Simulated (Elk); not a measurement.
Write the native input for Elk 11.2.3 (patched build) that does the following.

| Property | Result |
| --- | --- |
| Task | single point |
| Functional | PBE |
| Potentials or basis | APW+lo |
| rgkmax | 8 |
| k mesh | 7 × 6 × 1 |
| Occupations | fermi-dirac, width 0.05 eV |
| Spin | no spin polarisation |
| tasks | [0, 33, 43, 53] |
| Muffin-tin radii | Ga 2.38 bohr |
| gmaxvr | 14 |
| lmaxapw | 9 |
| lmaxo | 8 |
| nrmtscf | 1.5 |
| nempty | 8 |
| epspot | 1e-06 |
| epsengy | 1e-05 |
| maxscl | 120 |
| tforce | yes |
| tshift | no |

Slab: Ga, a slab with vacuum.

```
Ga
1.0
     2.76600    0.00000    0.00000
     0.11745    3.32993    0.00000
     0.00000    0.00000   24.96961
Ga
6
Direct
  0.50000 0.25000 0.30037
  0.00000 0.75000 0.37712
  0.00000 0.25000 0.46162
  0.50000 0.75000 0.53838
  0.50000 0.25000 0.62288
  0.00000 0.75000 0.69963
```

The cell isn't the ideal one: the (0 1 0) slab of Ga, cut from the database cell, not relaxed.

The input as run:

elk.in

```
tasks
  0
  33
  43
  53

xctype
  20

rgkmax
  8.0

gmaxvr
  14.0

lmaxapw
  9

lmaxo
  8

nrmtscf
  1.5

nempty
  8

epspot
  1e-06

epsengy
  1e-05

maxscl
  120

stype
  3

swidth
  0.001837466

tforce
  .true.

plot3d
  0 0 0
  1 0 0
  0 1 0
  0 0 1
  10 12 90

tshift
  .false.

sppath
  './'

avec
  5.22698246071 0.00000000000 0.00000000000
  0.22194833334 6.29265571418 0.00000000000
  0.00000000000 0.00000000000 47.18573189762

atoms
  1
  'Ga.in'
  6
  0.5000000000 0.2500000000 0.3003650757   0.000 0.000 0.000
  0.0000000000 0.7500000000 0.3771229303   0.000 0.000 0.000
  0.0000000000 0.2500000000 0.4616210727   0.000 0.000 0.000
  0.5000000000 0.7500000000 0.5383789273   0.000 0.000 0.000
  0.5000000000 0.2500000000 0.6228770697   0.000 0.000 0.000
  0.0000000000 0.7500000000 0.6996349243   0.000 0.000 0.000

ngridk
  7 6 1
```

Ga.in

```
 'Ga'                                       : spsymb
 'gallium'                                  : spname
  -31.0000                                  : spzn
   127097.2539                              : spmass
  0.359211E-06    2.3800    55.5610    500    : rminsp, rmt, rmaxsp, nrmt
  11                                        : nstsp
   1   0   1   2.00000  T                   : nsp, lsp, ksp, occsp, spcore
   2   0   1   2.00000  T
   2   1   1   2.00000  T
   2   1   2   4.00000  T
   3   0   1   2.00000  T
   3   1   1   2.00000  T
   3   1   2   4.00000  T
   3   2   2   4.00000  F
   3   2   3   6.00000  F
   4   0   1   2.00000  F
   4   1   1   1.00000  F
   1                                        : apword
    0.1500   0  F                           : apwe0, apwdm, apwve
   0                                        : nlx
   4                                        : nlorb
   0   2                                    : lorbl, lorbord
    0.1500   0  F                           : lorbe0, lorbdm, lorbve
    0.1500   1  F
   1   2                                    : lorbl, lorbord
    0.1500   0  F                           : lorbe0, lorbdm, lorbve
    0.1500   1  F
   2   2                                    : lorbl, lorbord
    0.1500   0  F                           : lorbe0, lorbdm, lorbve
    0.1500   1  F
   2   2                                    : lorbl, lorbord
    0.1500   0  F                           : lorbe0, lorbdm, lorbve
   -0.7036   0  T
```

Potentials or basis: APW+lo.

Run with:

```console
$ OMP_NUM_THREADS=8 elk
```

It gave:

```yaml
Largest_force: 0.302 eV/Å
Band_gap_on_the_k_mesh: none (metal or under the smearing width)
Work_function: 4.31 eV
Density_of_states_at_the_Fermi_level: 4.05 states/eV per cell
```

Caveat: levels beside a vacuum are less certain in this program; with lmaxo under 10 this program's forces and energies of distorted or low-symmetry cells aren't converged; forces at this basis size can be off by some per cent; some core charge leaks from the spheres.

Run time: 2.6 min on 8 threads of Arm Neoverse V1, with other jobs on the host, peak memory 0.9 GiB.
